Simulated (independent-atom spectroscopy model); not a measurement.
# Electron backscattering and penetration of Ag₂O

Material: Ag₂O, density 7.271 g/cm³ (from a cell in the Crystallography Open Database). Monte Carlo simulation with 6000 electron tracks, free-atom Dirac elastic cross sections and the Joy-Luo stopping power; no straggling, secondaries or channelling.

Input settings:

```yaml
task: "sem"
elements: ["Ag", "O"]
counts: [2, 1]
density: 7.271   # g/cm^3
beam_energy: [3, 7, 50]   # keV
tilt: 70   # deg
```

Beam tilt 70° from the normal.

```
beam (keV)  backscatter coefficient  mean exit energy / beam energy  depth holding 99 % of tracks (nm)  median deposition depth (nm)  radius holding 90 % of exits (nm)
         3                     0.60                            0.79                                 57                            13                                 35
         7                     0.61                            0.82                                210                            49                                120
        50                     0.65                            0.84                               5100                          1400                               2900
```

Run: 0.89 s of CPU time on 1 thread of Intel(R) Xeon(R) Processor @ 2.60GHz (shared host), peak memory 0.87 GiB.
